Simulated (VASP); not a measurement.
MgCo3C:

```
CELL_PARAMETERS angstrom
3.76239 0.00000 0.00000
0.00000 3.76239 0.00000
0.00000 0.00000 3.76239
ATOMIC_POSITIONS crystal
Co 0.50000 0.50000 0.00000
Co 0.50000 0.00000 0.50000
Co 0.00000 0.50000 0.50000
Mg 0.00000 0.00000 0.00000
C 0.50000 0.50000 0.50000
```

The cell comes from a database or a generator and needn't be the stable form of this composition.

| Item | Value |
| --- | --- |
| Program | VASP 6.6.1 |
| Task | single point |
| Functional | PBE |
| Potentials or basis | VASP PAW PBE potentials, release 64 (Co, Mg, C) |
| Cutoff | 520 eV |
| k mesh | 7 × 7 × 7 |
| Occupations | fermi-dirac, width 0.05 eV |
| Spin | collinear spin, ferromagnetic start |
| Starting moments | [2.0, 2.0, 2.0, 0.0, 0.0] μB |

On this cell: pressure 1.5 GPa; largest force zero by symmetry; net moment 1.07 μB per cell; site moments Co +0.40; Mg -0.01; C -0.03 μB; band gap on the k mesh none (metal or under the smearing width).

The same run follows on a disturbed copy (atoms moved at random, drawn with an rms of 0.05 Å):

```
Co Mg C
1.0
     3.76239    0.00000    0.00000
     0.00000    3.76239    0.00000
     0.00000    0.00000    3.76239
Co Mg C
3 1 1
Direct
  0.48479 0.51177 0.01282
  0.49609 0.98984 0.48779
  0.99852 0.48792 0.51028
  0.98929 0.98669 0.99926
  0.50589 0.50777 0.49807
```

Q: What changes?

A: The energy (extrapolated to zero smearing) moves by +23.9 meV/atom; pressure 2.6 GPa; largest force 1.323 eV/Å; net moment 1.07 μB per cell; site moments Co +0.39, +0.41; Mg -0.01; C -0.03 μB; band gap on the k mesh none (metal or under the smearing width).

Forces in eV/Å, atoms in the order of the input:
```
Co   0.231 -0.715 -1.088
Co  -0.154  1.186  0.551
Co   0.199  0.112 -0.230
Mg   0.049  0.361 -0.007
C   -0.324 -0.944  0.774
```

Stress tensor (GPa, compression positive):
```
 1.98 -0.26  0.10
-0.26  3.08  0.38
 0.10  0.38  2.61
```

Time and hardware: of two timed runs behind this (PBE single point; inputs of 5 atoms), the shorter took 69 s of wall time and the longer 8.6 min, on one MPI rank of Intel Xeon Platinum 8488C (Sapphire Rapids). Launch command: `mpirun -np 1 vasp_std > vasp.out`. The hosts were shared with other jobs.
